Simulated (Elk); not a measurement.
# BaAu$_{2}$ with the speed of light scaled

```
Ba Au
1.0
     4.80400    0.00000    0.00000
    -2.40200    4.16039    0.00000
     0.00000    0.00000    4.11900
Ba Au
1 2
Direct
  0.00000 0.00000 0.00000
  0.33333 0.66667 0.50000
  0.66667 0.33333 0.50000
```

The cell is entry 1510358 of the Crystallography Open Database, unrelaxed.

All numbers are PBE results (with spin–orbit coupling) from Elk 11.2.3 (with local patches), with a Γ-centred 8×8×8 k mesh, Fermi–Dirac smearing of 0.054 eV, R·Kmax = 7.5, lmax = 8, sphere radii Ba 2.48, Au 2.48 bohr, no spin polarisation. Methods: all-electron APW+lo with Dirac cores.

Elk adds spin–orbit coupling in a second variation, which leaves splittings of heavy p states low (gaps of thallium halides came out 0.2 eV above those of Dirac's equation). Elk's basis wasn't converged run by run.

The speed of light is multiplied by the factor in the first column at a fixed cell: 100 is the non-relativistic limit, and factors under 1 make relativity stronger than in nature. Core levels are depths below the Fermi level (valence top where gapped).

```csv
c/c0,Au 5s (eV),Au 4p splitting (eV),"sphere electrons − Z, Au"
0.9,113.5,128.99,-1.599
1,105.7,?,-1.613
1.3,94.5,51.24,-1.627
2,86.8,?,-1.632
100,?,0.01,-1.634
```

Task: Give the missing entry: row "1", column "Au 4p splitting (eV)".

Result: 97.17.

Task: Fill in "Au 5s (eV)" for the row "100".

Result: 81.9.

Task: Give the missing entry: row "2", column "Au 4p splitting (eV)".

Result: 19.83.

Task: How does the Au 4p splitting scale with c?

Result: From c/c0 = 0.9 to 2 it falls from 128.99 to 19.83 eV, a power of c^-2.35. First-order theory gives c^−2; the excess comes from higher orders in (Z/c)², which pull the p1/2 state in.

Timing: 5 timed runs behind this (inputs of 3 atoms) took 7 to 8 min of wall time each (median 7.6 min), on one thread of Arm Neoverse V1. Launch command: `OMP_NUM_THREADS=1 elk`. The hosts were shared, so the times are rough.
